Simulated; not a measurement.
ScCu: what changed settings do

All trials start from this input:

```yaml
crystal:
  lattice:
    - [3.256, 0.0, 0.0]
    - [0.0, 3.256, 0.0]
    - [0.0, 0.0, 3.256]
  atoms:
    - { symbol: Sc, position: [0.5, 0.5, 0.5] }
    - { symbol: Cu, position: [0.0, 0.0, 0.0] }
basis:
  ecutwfc: 420
kpoints:
  mp_grid: { grid: [4, 4, 4] }
hamiltonian:
  xc: pbe
scf:
  occupations: { method: gaussian, width: 0.1 }
output:
  forces: true
  stress: true
  eigenvalues: true
```

Command:

```bash
dft run input.yaml --threads 1 --pin off --max-ram 1331MiB --backend cpu --events-out ev --progress --plain --runs-dir out
```

The run converges in 6 SCF iterations on 10 irreducible k-points: pressure 0.33 GPa, no gap.

The inputs are trials, many of them unsound on purpose. Their numbers show the effect of the settings and aren't properties of the material. Each trial's input is given as a difference from the reference's; energies are extrapolated to zero smearing where there is one, and pressure is positive in compression. Charged cells sit in a uniform background, and their pressures hang on that convention.

Trial 1:

```diff
 basis:
-  ecutwfc: 420
+  ecutwfc: 290
 kpoints:
-  mp_grid: { grid: [4, 4, 4] }
+  mp_grid: { kspacing: 0.56 }
 hamiltonian:
-  xc: pbe
+  xc: pw92
+md:
+  timestep: 2.0
+  n_steps: 3
+  ensemble: nvt_nose_hoover
+  temperature: 1200
+  initial_velocities: maxwell_boltzmann
+  seed: 79
```

The trajectory runs its 3 steps, with temperatures 1200, 1196, 1182, 1160 K; at its end: pressure -7.43 GPa, largest force 0.161 eV/Å, no gap. It warns that the cutoff lies under the recommended one, 420 eV for these potentials; that the SCF threshold is loose for the stress.

Trial 2:

```diff
 basis:
-  ecutwfc: 420
+  ecutwfc: 330
```

The run converges in 6 SCF iterations on 10 irreducible k-points: energy 29.3 meV per atom above the reference, pressure 0.39 GPa, no gap. It warns that the cutoff lies under the recommended one, 420 eV for these potentials.

Trial 3:

```diff
 crystal:
   atoms:
-    - { symbol: Sc, position: [0.5, 0.5, 0.5] }
-    - { symbol: Cu, position: [0.0, 0.0, 0.0] }
+    - { symbol: Sc, position: [0.5, 0.5, 0.5], spin: -4.0 }
+    - { symbol: Cu, position: [0.0, 0.0, 0.0], spin: 4.0 }
 basis:
+  ecutrho_ratio: 2
 kpoints:
-  mp_grid: { grid: [4, 4, 4] }
+  mp_grid: { grid: [1, 1, 1] }
 scf:
+  lower_state_search: "off"
+  mixing: { ndim: 4 }
+  initial_density: { chi_scale: 0, normalization: atom }
+  max_iter: 58
 output:
+  populations: true
+magnetization:
+  spin_polarized: true
```

The run converges in 15 SCF iterations on 1 irreducible k-point: energy 2.06 eV per atom below the reference, pressure -12.78 GPa, gap on the sampled k-points 1.86 eV (the reference is a metal, so it comes from the sampling or the changed settings), cell moment -2.00 μB. It warns that the density cutoff lies under the recommended one; that the starting moments were lost.

Trial 4:

```diff
+total_charge: 1
-basis:
-  ecutwfc: 420
+basis: {}
 hamiltonian:
+  hubbard: { sites: [{ species: Sc, l: d, u: 6.7, j: 0.4 }] }
```

The run converges in 14 SCF iterations on 10 irreducible k-points: pressure 32.00 GPa (with the neutralising background of the charged cell), no gap. It warns that the count of filled bands differs between k-points. Under a U the state reached may not be the lowest.

Trial 5:

```diff
 basis:
-  ecutwfc: 420
+  ecutwfc: 410
```

The run converges in 6 SCF iterations on 10 irreducible k-points: energy 0.13 meV per atom above the reference, pressure 0.33 GPa, no gap. It warns that the cutoff lies under the recommended one, 420 eV for these potentials.

Trial 6:

```diff
 basis:
-  ecutwfc: 420
+  ecutwfc: 330
 hamiltonian:
+  dispersion: d4
```

The run converges in 6 SCF iterations on 10 irreducible k-points: pressure -2.94 GPa, no gap. It warns that the cutoff lies under the recommended one, 420 eV for these potentials.

Trial 7:

```diff
 kpoints:
-  mp_grid: { grid: [4, 4, 4] }
+  mp_grid: { grid: [2, 1, 1], shift: [0, 0, 0.5] }
 hamiltonian:
-  xc: pbe
+  xc: rpbe
```

The run converges in 12 SCF iterations on 2 irreducible k-points: pressure 11.05 GPa. It warns that the mesh lowers the symmetry.

Time and hardware: 8 timed runs behind this (inputs of 2 atoms) took 0.84 to 14 s of wall time each (median 1.8 s), on one thread (processor not recorded). For example: PBE single point (4 runs), 0.84 to 1.9 s each; RPBE single point, 1.7 s; PBE+D4 single point, 1.9 s; PBE+U single point, 4.4 s. This isn't a like-for-like benchmark. The program was a development build.
